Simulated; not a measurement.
WN2 (P-6m2) from a database of computed structures, relaxed with r2SCAN. Space group P-6m2 (No. 187), hexagonal; a = 2.910 Å, c = 3.893 Å in the conventional setting, 9.52 Å³ an atom. W has 6 N at 2.09 Å and 6 W at 2.91 Å; N has 1 N at 1.42 Å and 3 W at 2.09 Å.

3 runs of the program on this cell differ in the functional (and in the settings that go with it). Levels are in eV from each run's valence top; v1 is the last filled band, c1 the first empty one.

Run A, mean stress -10.5 GPa (compression positive):
```
point     v5     v3     v1    c1    c2    c3
    Γ  -6.12  -2.13  -1.19  1.34  1.34  3.55
    M  -8.58  -3.95  -2.27  3.18  3.39  5.42
    K  -8.10  -6.03  -0.77  1.26  4.74  4.83
```

Run B, mean stress 0.0 GPa (compression positive):
```
point     v5     v3     v1    c1    c2    c3
    Γ  -6.39  -2.19  -1.10  1.54  1.54  3.89
    M  -8.82  -4.06  -2.29  3.32  3.62  5.73
    K  -8.33  -6.16  -0.83  1.36  4.97  5.14
```

Run C, mean stress -5.8 GPa (compression positive):
```
point     v5     v3     v1    c1    c2    c3
    Γ  -6.97  -2.44  -1.32  2.03  2.03  4.33
    M  -9.58  -4.52  -2.54  3.91  4.24  6.52
    K  -9.11  -6.80  -1.16  1.66  5.80  5.84
```

Problem. Match the runs to LDA, r2SCAN, HSE06.

Solution. A is LDA, B is r2SCAN, C is HSE06. In order of the gap: LDA 1.16, r2SCAN 1.24, HSE06 1.66 eV. The stress vanishes for r2SCAN, which relaxed the cell.

The values are computed, spin-unpolarised, and not measurements.

Spin-orbit coupling is left out, which matters wherever the heavy atoms make up the band edges.

The stress of a hybrid is loosely converged in these runs.

The meshes of the hybrids are coarse, so their gaps aren't converged to the digits shown.

Cost: 6 timed runs behind this (inputs of 3 atoms) took 1.3 to 36 s of wall time each (median 4.8 s), on 2 threads of Intel Xeon 6975P-C (Granite Rapids). Among them: LDA single point, 1.3 s; r2SCAN single point, 2.5 s; r2SCAN relaxation, 10 s; HSE06 single point, 36 s. Launch command: `dft run input.yaml --threads 2 --pin off --max-ram 2211MiB --backend cpu --events-out ev --progress --plain --runs-dir out`. This isn't a like-for-like benchmark. The hosts were shared with other jobs. The program was a development build.
